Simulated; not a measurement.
A crystal relaxed with r2SCAN has space group Cmcm (No. 63) and a = 5.962 Å, b = 10.532 Å, c = 4.989 Å.

```
atom  site       x       y       z
  Cs    4c  0.0000  0.8129  0.2500
  Cu    4b  0.5000  0.0000  0.5000
  Xx    4c  0.5000  0.8748  0.2500
```

r2SCAN gives an indirect gap of 1.30 eV, from Γ to k = (0, -0.115, 0.109); the least direct gap is 1.32 eV at Γ–Y (0.20 of the way from Γ). Least and direct gap differ so little that the kind isn't settled. HSE06 gives an indirect gap of 2.25 eV, from Γ to k = (0, -0.115, 0.109); the least direct gap is 2.27 eV at Γ–Y (0.20 of the way from Γ). Least and direct gap differ so little that the kind isn't settled. Meshes: r2SCAN 6×6×6, HSE06 4×4×4.

Problem. Which element is Xx?
A. Se
B. S
C. Te
D. O

Solution. D. Xx is O: CsCuO (started from an entry of an open crystallographic database). Cs is surrounded by 4 O at 3.05–3.18 Å; Cu is surrounded by 2 O at 1.82 Å and 2 Cu at 2.49 Å; O is surrounded by 2 Cu at 1.82 Å and 4 Cs at 3.05–3.18 Å.

Calculated for a static, non-magnetic cell.

Spin-orbit coupling is left out.

Where an edge lies off the special points, it is a point of the mesh or the k point where a search put PBE's edge or least direct gap, reused for the other functionals, whose own edges may lie a little apart.

Coordinates of k points refer to the reciprocal vectors of the primitive cell of the runs.

The meshes of the hybrids are coarse, so their gaps aren't converged to the digits shown.

Cost: 7 timed runs behind this (inputs of 6 atoms) took 7.2 s to 1.9 min of wall time each (median 32 s), on 2 threads of AMD EPYC 7R13 (Zen 3), plus one NVIDIA H100 GPU for 2 of the runs. Among them: PBE band structure, 11 s on 2 threads; HSE06 single point, 79 s on one NVIDIA H100 GPU, with 2 threads. Each time covers all that its run computed. The hosts were shared, so the times are rough. The program was a development build.
